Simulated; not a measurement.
## SnTe: equation of state with LDA

Crystal: SnTe.

```
CELL_PARAMETERS angstrom
0.00000 3.61115 3.61115
3.61115 0.00000 3.61115
3.61115 3.61115 0.00000
ATOMIC_POSITIONS crystal
Te 0.25000 0.25000 0.25000
Sn 0.00000 0.00000 0.00000
```

Measurements of this composition are mostly on another form, of space group No. 225.

| Item | Value |
| --- | --- |
| Program | unnamed code |
| Task | equation of state |
| Functional | LDA |
| Potentials or basis | all-electron LAPW, scalar-relativistic |
| Basis error allowed | 0.001 eV/atom |
| k mesh | 7 × 7 × 7 |
| Occupations | fermi-dirac, width 0.05 eV |
| Spin | no spin polarisation |

- Equilibrium volume: 42.99 Å³/atom (rough: see the caveat)
- Bulk modulus: 29 GPa (rough)

Energy against volume, from the lowest point:
```tsv
volume (Å³/atom)	energy (meV/atom)
44.265	0.00
45.207	6.21
46.149	15.28
47.091	26.96
48.033	40.99
48.974	57.13
49.916	75.18
```

All runs of the series together: 77 s on 1 thread of Intel(R) Xeon(R) Platinum 8375C CPU @ 2.90GHz (Ice Lake), on a shared host.

Caveat: the minimum lies near or beyond the end of the volumes run. The run has no spin-orbit coupling, so splittings on Te are missing.
